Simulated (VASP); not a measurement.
## HfS2 under changes of volume

One of the cells (23.620 Å³/atom); the others are scaled copies at fixed shape and fractional positions:

```
CELL_PARAMETERS angstrom
3.66377 0.00000 0.00000
-1.83188 3.17292 0.00000
0.00000 0.00000 6.09567
ATOMIC_POSITIONS crystal
Hf 0.00000 0.00000 0.00000
S 0.33333 0.66667 0.23605
S 0.66667 0.33333 0.76395
```

The cell is a database's computed one.

| Quantity | Value |
| --- | --- |
| Program | VASP 6.6.1 |
| Functional | PBE |
| Potentials or basis | VASP PAW PBE potentials, release 64 (Hf_pv, S) |
| Cutoff | 520 eV |
| k mesh | 8 × 8 × 5 |
| Occupations | fermi-dirac, width 0.05 eV |
| Spin | no spin polarisation |

```tsv
volume (Å³/atom)	energy over the lowest point (meV/atom)	pressure (GPa)	gap on the mesh (eV)	largest force (eV/Å)
21.768	40.94	8.1	1.15	0.978
22.231	20.98	5.6	1.18	0.681
22.694	7.93	3.4	1.20	0.405
23.620	0.00	-0.6	1.24	0.089
24.084	?	?	?	?
24.547	12.60	-3.8	1.27	0.516
```

What does the run at 24.084 Å³/atom give?

Energy over the lowest point 3.99 meV/atom; pressure -2.2 GPa; gap on the mesh 1.25 eV; largest force 0.310 eV/Å.

Worked out: A Birch-Murnaghan fit of order 3 (a polynomial in V^(-2/3)) to the other rows has its minimum at 23.49 Å³/atom with B0 = V·E''(V) = 92 GPa and B' = 4.1 at fixed shape and positions, which overstates the stiffness. It gives 3.99 meV/atom at 24.084 Å³/atom, against the run's 3.99, and -dE/dV = -2.2 GPa, against -2.2. A straight line through the other rows of the gap, of slope 0.984 eV per unit of ln V, gives 1.26 eV, against the run's 1.25.

Energies are extrapolated to zero smearing.

Caveats: spin-orbit coupling is left out, which moves the levels of the heavy elements; an odd mesh through Γ misses points on the zone boundary, where band edges often lie; this functional lacks dispersion, which binds the layers, so the pressure and a relaxed spacing across them are unreliable.

Time and hardware: 6 timed runs behind this (PBE equation of state; inputs of 3 atoms) took 31 to 51 s of wall time each (median 44 s), on one MPI rank of Intel Xeon Platinum 8559C (Emerald Rapids). Launch command: `mpirun -np 1 vasp_std > vasp.out`. The hosts were shared with other jobs, which can slow a run.
